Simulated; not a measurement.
**LiPd: pressure against volume**

LiPd, P-6m2, a = 2.773 Å, c = 4.123 Å. The structure is a COD entry; whether it is the stable form wasn't checked. The program: r2SCAN, PAW, 500 eV, Γ-centred 18×18×10 mesh on 2 atoms, Gaussian smearing 0.10 eV; no spin polarisation. Shape and atoms are relaxed at each volume; pressure is positive in compression.

| V (Å³/atom) | P (GPa) |
| --- | --- |
| 12.900 | 5.99 |
| 13.312 | 2.76 |
| 13.724 | -0.01 |
| 14.136 | ? |
| 14.547 | -4.34 |

Question: Take V0 = 13.724 Å³/atom, count pressures from its P0 = -0.01 GPa, fit the third-order Birch–Murnaghan form to the other rows, and predict the missing pressure.

Answer: With the Eulerian strain f = ½[(V0/V)^(2/3) − 1] and y = (P − P0)/[3f(1 + 2f)^(5/2)], the form is the line y = B0 + 1.5 B0 (B0′ − 4) f. Rows (f, y): 0.02107, 85.6; 0.01026, 85.5; -0.01904, 83.5. Means f = 0.004097, y = 84.867; Σ(Δf)² = 0.0008614, ΣΔfΔy = 0.04797; the slope is their ratio. y = 84.64 + 55.69 f GPa, so B0 = 84.6 GPa and B0′ = 4 + 2 × (55.69)/(3 × 84.64) = 4.44. At V = 14.136, f = -0.00976, y = 84.10 and P = -2.35 GPa. The run gave -2.36 GPa, so the fit is 0.01 GPa too high, within the rms miss on the fitted rows (0.01 GPa).

Cost: 5 runs of about 3.6 core-minutes in all, on Intel Xeon Platinum 8488C (Sapphire Rapids) (shared hosts).